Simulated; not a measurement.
CaIn₂P₂, single run

The command:

```bash
dft run input.yaml --threads 1 --pin off --max-ram 2560MiB --backend cpu --events-out ev --progress --plain --runs-dir out
```

The input file (plane waves):

```yaml
crystal:
  lattice:
    - [2.042626, 3.537928, 0.0]
    - [-2.042626, 3.537928, 0.0]
    - [0.0, 0.0, 17.681767]
  atoms:
    - { symbol: Ca, position: [0.0, 0.0, 0.5] }
    - { symbol: Ca, position: [0.0, 0.0, 0.0] }
    - { symbol: In, position: [0.6667, 0.6666, 0.32934] }
    - { symbol: In, position: [0.3334, 0.3333, 0.82934] }
    - { symbol: In, position: [0.6667, 0.6666, 0.17066] }
    - { symbol: In, position: [0.3333, 0.3333, 0.67066] }
    - { symbol: P, position: [0.3333, 0.3334, 0.39679] }
    - { symbol: P, position: [0.6666, 0.6667, 0.89679] }
    - { symbol: P, position: [0.3333, 0.3334, 0.10321] }
    - { symbol: P, position: [0.6667, 0.6667, 0.60321] }
  symmetry: { tolerance: 0.0003 }
kpoints:
  mp_grid: { grid: [8, 8, 1], shift: [0, 0, 0] }
magnetization:
  spin_polarized: false
scf:
  occupations: { method: fermi_dirac }
hamiltonian:
  pseudopotentials: { kind: paw }
  xc: pbe
basis:
  ecutwfc: 420
output:
  forces: true
  stress: true
  eigenvalues: true
```

Origin of the cell: a database entry, scaled a little.

The smearing width isn't typed, so it takes its default of 0.1 eV.

Output (shortened):

```
SCF iter   1: F=—  HF=-29053.943077 eV  Δρ=3.08e-3  dr2=5.95e-2
SCF iter   2: F=—  HF=-29053.941477 eV  Δρ=1.59e-3  dr2=1.29e-2
SCF iter   3: F=—  HF=-29053.940113 eV  Δρ=8.53e-4  dr2=2.03e-3
SCF iter   4: F=—  HF=-29053.940370 eV  Δρ=3.20e-4  dr2=3.66e-4
SCF iter   5: F=—  HF=-29053.940450 eV  Δρ=6.73e-5  dr2=3.94e-5
SCF iter   6: F=—  HF=-29053.940492 eV  Δρ=1.53e-5  dr2=8.66e-7
SCF iter   7: F=-29053.940492 eV  HF=-29053.940492 eV  Δρ=3.59e-6  dr2=4.55e-8
SCF 1 converged in 7 iterations: F = -29053.940492 eV  dr2 = 4.55e-8
SCF converged after 7 iterations
Free energy (F): -29053.940492 eV
Harris-Foulkes:  -29053.940492 eV  (|F-HF|=4.02e-8)
Internal energy: -29053.934128 eV  (E = F + TS)
E sigma→0 (E₀):  -29053.937310 eV
Entropy (-TS):   -0.006365 eV (-0.636 meV/atom)
Fermi energy:    8.107695 eV
--- Per-component energies (eV) ---
  E_band       = -469.560883
  E_kinetic    = 1805.133085
  E_local      = -6924.253088  (includes V_loc(G=0)·N_el)
  E_nonlocal   = 1730.561438
  E_hartree    = 2637.262814
  E_xc         = -1381.617671
  E_vxc        = -982.605932  (∫ρ·V_xc dr)
  E_paw        = -20613.868018  (= ΣΔE_a)
  E_vpaw       = -1372.930000  (= ΣTr[D̂ρ^β])
  E_aug_tail   = 0.000101  (compensation charges beyond the density's cutoff)
  E_ewald      = -6307.152789
  E_smearing   = -0.006365  (= −TS)
  Σ components = -29053.940492   (vs F -29053.940492, Δ=0.00e0)
--- Forces (eV/Å), atoms counted from 1 ---
  atom   1  Ca    -0.000000    -0.000000     0.000000
  atom   2  Ca    -0.000000     0.000000     0.000000
  atom   3  In     0.000000    -0.000000     0.118538
  atom   4  In     0.000000     0.000000     0.118538
  atom   5  In    -0.000000    -0.000000    -0.118538
  atom   6  In     0.000000     0.000000    -0.118538
  atom   7  P     -0.000000     0.000000     0.069670
  atom   8  P     -0.000000    -0.000000     0.069670
  atom   9  P     -0.000000     0.000000    -0.069670
  atom  10  P     -0.000000    -0.000000    -0.069670
  max |Σ_I F_I| component: 5.32e-17 eV/Å
--- Stress (GPa, compression-positive) ---
       -0.512913       0.000000       0.000000
        0.000000      -0.512913       0.000000
        0.000000       0.000000      -0.496238
  P = ⅓ Tr σ = -0.5074 GPa (-5.074 kbar)
```

Caveats: the k mesh is coarse if the cell is a metal.

Time: 14 s on 1 thread of Intel(R) Xeon(R) Platinum 8259CL CPU @ 2.50GHz (Skylake/Cascade Lake), on a shared host, peak memory 0.61 GiB, from the program's own first density.
